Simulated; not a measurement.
Density of states of Ag$_{3}$Sb

```cif
data_structure
_symmetry_space_group_name_H-M 'P 1'
_symmetry_Int_Tables_number 1
_cell_length_a 3.2594
_cell_length_b 4.8137
_cell_length_c 5.1677
_cell_angle_alpha 90.000
_cell_angle_beta 90.000
_cell_angle_gamma 90.000
_cell_volume 81.08
loop_
_atom_site_label
_atom_site_type_symbol
_atom_site_fract_x
_atom_site_fract_y
_atom_site_fract_z
_atom_site_occupancy
Ag1 Ag 0.50000 0.50000 0.83089 1
Ag2 Ag 0.00000 0.50000 0.34909 1
Ag3 Ag 0.50000 0.00000 0.49730 1
Sb1 Sb 0.00000 0.00000 0.00272 1
```

The runs use the primitive cell with vectors (3.259, 0.000, 0.000), (0.000, 4.814, 0.000), (0.000, 0.000, 5.168) Å, to which the k mesh refers.

Structure from Materials Project entry mp-2273 (possibly hypothetical), not relaxed further.

No spin–orbit coupling, which matters for the heavy atoms here.

Level of theory: DFT, LDA, all-electron LAPW, scalar-relativistic.

The runs use a Γ-centred 13×9×8 k mesh, Fermi–Dirac smearing of 0.03 eV, basis error target 1 meV/atom, no spin polarisation.

States per eV and cell, averaged over 0.6 eV, from -11.2 to 4.8 eV, with energies (bin centres) from the Fermi level; empty bins are left out. The partial columns, the largest 4 alone, are projections on Löwdin-orthogonalised atomic shells (those that the program's projection atoms carry: the occupied ones and, for some elements, an empty d or f shell; other empty shells have no column), summed over atoms of an element. Weights on diffuse s and p shells depend on that basis and aren't pure angular character.

```
E (eV)  total  Ag 4d  Sb 5p  Ag 5s  Sb 5s
 -11.0   0.82   0.03   0.02   0.20   0.57
 -10.4   0.94   0.05   0.06   0.14   0.69
  -9.8   0.66   0.06   0.06   0.07   0.47
  -9.2   0.91   0.12   0.03   0.05   0.70
  -6.8   0.07   0.01   0.02   0.03   0.00
  -6.2   1.93   0.74   0.58   0.56   0.03
  -5.6   8.36   6.62   0.96   0.71   0.03
  -5.0  12.59  11.68   0.51   0.30   0.04
  -4.4  11.95  11.24   0.36   0.24   0.04
  -3.8  13.10  12.52   0.21   0.21   0.11
  -3.2   4.28   3.77   0.22   0.19   0.07
  -2.6   2.27   1.12   0.61   0.36   0.13
  -2.0   1.41   0.48   0.58   0.24   0.05
  -1.4   1.42   0.36   0.62   0.29   0.07
  -0.8   1.49   0.26   0.63   0.39   0.08
  -0.2   1.31   0.18   0.50   0.38   0.06
   0.4   1.15   0.13   0.48   0.33   0.04
   1.0   1.48   0.13   0.62   0.46   0.05
   1.6   0.95   0.06   0.27   0.40   0.03
   2.2   1.73   0.09   0.44   0.76   0.02
   2.8   1.83   0.08   0.51   0.72   0.01
   3.4   1.93   0.06   0.50   0.69   0.01
   4.0   1.81   0.04   0.28   0.50   0.00
   4.6   1.64   0.03   0.18   0.40   0.00
```

(1) Where is the centre of the filled Ag 4d states between -14 eV and the top of the filled states?

Results:

(1) -4.40 eV from the Fermi level.

Time and hardware: the run behind this (4 atoms in its input) took 7.5 min (wall time) on one thread of Arm Neoverse V1, with a peak memory of 1.1 GiB. The command was `dft run input.yaml --threads 1 --pin off --max-ram 4096MiB --backend cpu --events-out ev --progress --plain --runs-dir out`. The host was shared, and the program was a development build.
